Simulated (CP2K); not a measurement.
The system is ScTe.

```
CELL_PARAMETERS angstrom
4.12200 0.00000 0.00000
-2.06100 3.56976 0.00000
0.00000 0.00000 6.73500
ATOMIC_POSITIONS crystal
Te 0.66667 0.33333 0.75000
Te 0.33333 0.66667 0.25000
Sc 0.00000 0.00000 0.50000
Sc 0.00000 0.00000 0.00000
```

Base run:

* Program: CP2K 2026.2
* Functional: PBEsol
* Potentials or basis: GTH_POTENTIALS Te GTH-PBE-q6, Sc GTH-PBE-q11; DZVP-MOLOPT-SR-GTH basis
* Density cutoff: 6123 eV
* k mesh: 8 × 8 × 4
* Occupations: fermi-dirac, width 0.05 eV
* Spin: no spin polarisation

Its results: band gap on the k mesh none (metal or under the smearing width); pressure 0.9 GPa.

Q: The run is repeated on the same cell with these changes: functional from PBEsol to PBE. What comes out?

A: Band gap on the k mesh none (metal or under the smearing width); pressure 3.2 GPa.

PBE binds less tightly than PBEsol, so the same cell stands under more pressure.

Caveats: the basis of atomic orbitals isn't converged, which shifts pressures, moduli and gaps; the potentials were made for another functional, which shifts forces and pressure (some runs); spin-orbit coupling is left out, which moves the levels of the heavy elements (some runs).

Of two timed runs behind this (inputs of 4 atoms), the shorter took 40 s of wall time and the longer 57 s, on one thread of Arm Neoverse V1 or Arm Neoverse V2. Of these: PBEsol band structure, 40 s. Launch command of the longer: `OMP_NUM_THREADS=1 cp2k.psmp -i scte_charges.inp -o scte_charges.out`. The hosts were shared with other jobs, which can slow a run.
